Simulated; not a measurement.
# Ti3PbO7 — coordination and ⁴⁹Ti quadrupole coupling

Cell: a Materials Project structure (computed, not necessarily an observed phase), atoms as given.

```cif
data_Ti3PbO7
_symmetry_space_group_name_H-M 'P2_1/m'
_symmetry_Int_Tables_number 11
_cell_length_a 6.6095
_cell_length_b 3.8152
_cell_length_c 10.7613
_cell_angle_alpha 90.000
_cell_angle_beta 98.144
_cell_angle_gamma 90.000
loop_
_atom_site_label
_atom_site_type_symbol
_atom_site_symmetry_multiplicity
_atom_site_Wyckoff_symbol
_atom_site_fract_x
_atom_site_fract_y
_atom_site_fract_z
Ti1 Ti 2 e 0.5510 0.7500 0.8986
Ti3 Ti 2 e 0.6929 0.7500 0.5648
Ti5 Ti 2 e 0.2532 0.7500 0.6554
Pb Pb 2 e 0.0046 0.7500 0.1503
O9 O 2 e 0.4746 0.7500 0.0736
O11 O 2 e 0.7442 0.7500 0.3827
O13 O 2 e 0.3562 0.7500 0.4790
O15 O 2 e 0.8327 0.7500 0.9441
O17 O 2 e 0.9553 0.7500 0.6291
O19 O 2 e 0.5654 0.7500 0.7142
O21 O 2 e 0.2498 0.7500 0.8246
```

One atom of each set is listed.

All values are calculated (DFT, PBE, plane waves and PAW (field gradients read without the response of the frozen cores, which leaves them typically 4 to 6 % off), scalar-relativistic, 420 eV cutoff, Γ-centred 4×6×2 k-points, Fermi–Dirac smearing 0.02 eV), not measured.

Q(⁴⁹Ti) = 247.0 mb.

Problem. Order the Ti environments from the weakest to the strongest quadrupole coupling.
A. Ti5: 6 O at 1.82–2.11 Å
B. Ti3: 6 O at 1.77–2.29 Å
C. Ti1: 6 O at 1.86–2.04 Å

Solution. B (11.4 MHz, η = 0.71), A (16.2 MHz, η = 0.58), C (21.0 MHz, η = 0.99).

Timing: the run behind this (22 atoms in its input) took 31 s on one thread of Intel Xeon 6975P-C (Granite Rapids), with a peak memory of 0.9 GiB. Command: `dft run input.yaml --threads 1 --pin off --max-ram 3072MiB --backend cpu --events-out ev --progress --plain --runs-dir out`. The host was shared, so the time is rough. The program was a development build.
